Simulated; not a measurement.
# Hf2S under pressure: fit and missing row

Hf2S, P6_3/mmc, a = 3.388 Å, c = 11.805 Å. The structure is a Materials Project entry; whether it is the stable form wasn't checked. The program: PBE, PAW, 420 eV, Γ-centred 12×12×4 mesh on 6 atoms, Gaussian smearing 0.10 eV; no spin polarisation. Cell and atoms are relaxed at each pressure, and no other structure is tried, so the rows at high pressure may lie past a change of phase.

```tsv
V (Å³/atom)	P (GPa)
?	40.03
17.317	20.00
18.282	10.00
18.869	5.00
19.262	2.02
19.560	-0.03
19.872	-2.02
```

Task: Take V0 = 19.560 Å³/atom, count pressures from its P0 = -0.03 GPa, fit the third-order Birch–Murnaghan form to the other rows, and predict the missing volume.

Result: With the Eulerian strain f = ½[(V0/V)^(2/3) − 1] and y = (P − P0)/[3f(1 + 2f)^(5/2)], the form is the line y = B0 + 1.5 B0 (B0′ − 4) f. Rows (f, y): 0.04229, 128.9; 0.02304, 129.7; 0.01213, 130.2; 0.00514, 129.6; -0.00525, 129.7. Means f = 0.01547, y = 129.62; Σ(Δf)² = 0.001324, ΣΔfΔy = -0.02209; the slope is their ratio. y = 129.9 − 16.69 f GPa, so B0 = 129.9 GPa and B0′ = 4 + 2 × (-16.69)/(3 × 129.9) = 3.91. P = 40.03 GPa is met at f = 0.07362 (y = 128.67), so V = V0 (1 + 2f)^(−3/2) = 15.918 Å³/atom. The run gave 15.889 Å³/atom, so the fit is 0.029 Å³/atom too high, 0.73 % of the span of the series, against an rms of 0.002 Å³/atom on the fitted rows. The row lies outside the fitted range. A fourth-order term fitted to the same rows gives P = 39.60 GPa at this row's volume (the line 40.53, the run 40.03), no gain.

Spin–orbit coupling is left out, which can shift energies with elements as heavy as these.

Cost: 7 of the runs behind this (inputs of 6 atoms) took 2.4 to 4.1 min of wall time each (median 2.8 min), on one thread of Arm Neoverse V1 or Intel Xeon Platinum 8175M (Skylake/Cascade Lake). Among them: PBE cell relaxation, 4.1 min. Launch command: `dft run input.yaml --threads 1 --pin off --max-ram 2560MiB --backend cpu --events-out ev --progress --plain --runs-dir out`. The hosts were shared, so the times are rough. The program was a development build.
